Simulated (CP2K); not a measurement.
## Pa under changes of volume

One of the cells (25.441 Å³/atom); the others are scaled copies at fixed shape and fractional positions:

```
Pa
1.0
     3.23437    0.00000    0.00000
    -1.59202    2.81543    0.00000
    -0.82118   -1.40772    2.79377
Pa
1
Direct
  0.00000 0.00000 0.00000
```

- Program: CP2K 2026.2
- Functional: PBEsol
- Potentials or basis: GTH_POTENTIALS Pa GTH-PBE-q13; DZVP-MOLOPT-SR-GTH basis
- Density cutoff: 6123 eV
- k mesh: 11 × 11 × 11
- Occupations: fermi-dirac, width 0.05 eV
- Spin: no spin polarisation

| volume (Å³/atom) | energy over the lowest point (meV/atom) | pressure (GPa) |
| --- | --- | --- |
| 23.944 | 0.00 | 0.7 |
| 24.443 | 1.35 | -1.4 |
| 24.942 | 9.12 | -3.4 |
| 25.441 | 22.82 | -5.2 |
| 25.939 | ? | ? |
| 26.438 | 65.63 | -8.2 |

What does the run at 25.939 Å³/atom give?

Energy over the lowest point 41.86 meV/atom; pressure -6.8 GPa.

Worked out: A Birch-Murnaghan fit of order 3 (a polynomial in V^(-2/3)) to the other rows has its minimum at 24.09 Å³/atom with B0 = V·E''(V) = 107 GPa and B' = 3.7 at fixed shape and positions, which overstates the stiffness. It gives 41.78 meV/atom at 25.939 Å³/atom, against the run's 41.86, and -dE/dV = -6.9 GPa, against -6.8.

Energies are extrapolated to zero smearing.

Caveats: the potentials were made for another functional, which shifts forces and pressure; the basis of atomic orbitals isn't converged, which shifts pressures, moduli and gaps.

Cost: 6 timed runs behind this (PBEsol single point) took 5.4 to 8 min of wall time each (median 5.6 min), on 4 threads of Arm Neoverse N1. Launch command: `OMP_NUM_THREADS=4 cp2k.psmp -i pa_eos.inp -o pa_eos.out`. The hosts were shared with other jobs, which can slow a run.
